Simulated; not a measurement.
TiPd:

```
Pd Ti
1.0
     3.18000    0.00000    0.00000
     0.00000    3.18000    0.00000
     0.00000    0.00000    3.18000
Pd Ti
1 1
Direct
  0.00000 0.00000 0.00000
  0.50000 0.50000 0.50000
```

Base run:

* Program: an electronic-structure code
* Functional: LDA
* Potentials or basis: all-electron LAPW, scalar-relativistic
* Cutoff: 253 eV
* Density cutoff: 1011 eV
* Basis error allowed: 0.001 eV/atom
* k mesh: 8 × 8 × 8
* Occupations: fermi-dirac, width 0.05 eV
* Spin: no spin polarisation

Its results: pressure -11.5 GPa.

**Question.** The run is repeated on the same cell with these changes: functional from LDA to BLYP. What comes out?

**Answer.** Pressure 5.7 GPa.

BLYP binds less tightly than LDA, so the same cell stands under more pressure.

Not every run made on this cell is shown here.

Wall time of the runs with 2 atoms in the input: BLYP band structure, 15 s; LDA band structure, 15 s. They ran on one thread of Arm Neoverse V1. Each time covers all that its run computed. The hosts were shared with other jobs. The program was a development build.
